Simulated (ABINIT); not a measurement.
The system is BaH2.

```
Ba H
1.0
     4.46203    0.00000    0.00000
    -2.23101    3.86423    0.00000
     0.00000    0.00000    6.05529
Ba H
2 4
Direct
  0.33333 0.66667 0.25000
  0.66667 0.33333 0.75000
  0.00000 0.00000 0.00000
  0.00000 0.00000 0.50000
  0.66667 0.33333 0.25000
  0.33333 0.66667 0.75000
```

The cell comes from a database or a generator and needn't be the stable form of this composition.

Base run:

```yaml
Program: ABINIT 10.8.3 (patched build)
Functional: HCTH407
Potentials_or_basis: JTH PAW PBE v2.0
Cutoff: 680 eV
k_mesh: 7 × 7 × 5
Occupations: fermi-dirac, width 0.05 eV
Spin: no spin polarisation
```

Its results: band gap on the k mesh 2.26 eV, indirect (least direct gap 3.02 eV); pressure 2.4 GPa.

Task: The run is repeated on the same cell with these changes: functional from HCTH407 to RPBE. What comes out?

Result: Band gap on the k mesh 2.04 eV, indirect (least direct gap 2.85 eV); pressure 1.4 GPa.

Caveats: this set's barium file shifts pressures by 1.5 GPa and gaps by 0.1 eV against other sets; the PAW data sets were made with another functional, which shifts forces and pressure a little; spin-orbit coupling is left out, which moves the levels of the heavy elements; the mesh misses the band edges, which the band path finds closer together.

Wall time of the runs with 6 atoms in the input: RPBE band structure, 2.2 min; HCTH407 band structure, 2.6 min. They ran on one thread of Arm Neoverse V1. Launch command: `abinit run.abi > log 2>&1`. Each time covers all that its run computed. The hosts were shared with other jobs, which can slow a run.
